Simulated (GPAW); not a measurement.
**Equation of state of TiO under PBEsol**

```
Ti O
1.0
     4.08667    0.00000    0.00000
     0.00000    4.08667    0.00000
     0.00000    0.00000    4.08667
Ti O
3 3
Direct
  0.50000 0.00000 0.50000
  0.00000 0.50000 0.50000
  0.50000 0.50000 0.00000
  0.00000 0.00000 0.50000
  0.50000 0.00000 0.00000
  0.00000 0.50000 0.00000
```

The cell comes from a database or a generator and needn't be the stable form of this composition.

The cell was scaled at fixed shape and fractions and run with GPAW, PAW data sets generated for this functional, cutoff 800 eV; PBEsol, k mesh 7 × 7 × 7 on the cell of 6 atoms, fermi-dirac occupations of 0.05 eV, no spin polarisation, no spin-orbit coupling. Energies are those that the program minimises, any entropy of the smearing included. For a metal such a mesh isn't converged to the digits shown.

```csv
V (Å³/atom),energy over the lowest row (meV/atom)
10.6926,6.52
10.9201,0.00
11.1476,0.38
11.3751,7.01
11.6026,?
11.8301,36.43
12.0576,58.09
```

Task: Fit the third-order Birch-Murnaghan form, give V0, B0 and B′, and predict the energy left open.

Result: With y = (V0/V)^(2/3), E = E0 + (9 V0 B0/16) [(y - 1)³ B′ + (y - 1)² (6 - 4y)]. Least squares through the rows shown give V0 = 11.0188 Å³/atom, E0 = -0.65 meV, B0 = 225.7 GPa (1 eV/Å³ = 160.218 GPa) and B′ = 4.34, with a largest miss of 0.02 meV. At V = 11.6026 the form with these constants gives 19.22 meV; the run gave 19.22 meV an atom.

The fitted minimum lies between the second and third rows, so the supplied cell is somewhat expanded for this functional. The atoms form the NbO arrangement, rock salt with ordered vacancies on both sublattices, which leaves each Ti with four O neighbours in a square plane. A bulk modulus of 225.7 GPa is high for so open a framework. The likely reason is that short, polar Ti-O bonds act together with Ti-Ti bonding through the d electrons left on formally divalent Ti, which the vacancies allow to concentrate within metal octahedra. The positive B′ reflects the usual anharmonicity: closed-shell repulsion steepens on compression, while bonding weakens on expansion.

Symmetry fixes every atomic position here, so uniform scaling misses no internal relaxation that keeps the cubic symmetry. The agreement at the omitted volume shows that the curve is smooth, but as an interpolation it says little about the form at strong compression. Resistance to shear, and hence mechanical stability, isn't tested by a purely volumetric scan.

Run time: the PBEsol equation of state behind this (6 atoms in its input) took 9.1 min of wall time on one thread of Arm Neoverse V1. The host was shared with other jobs.
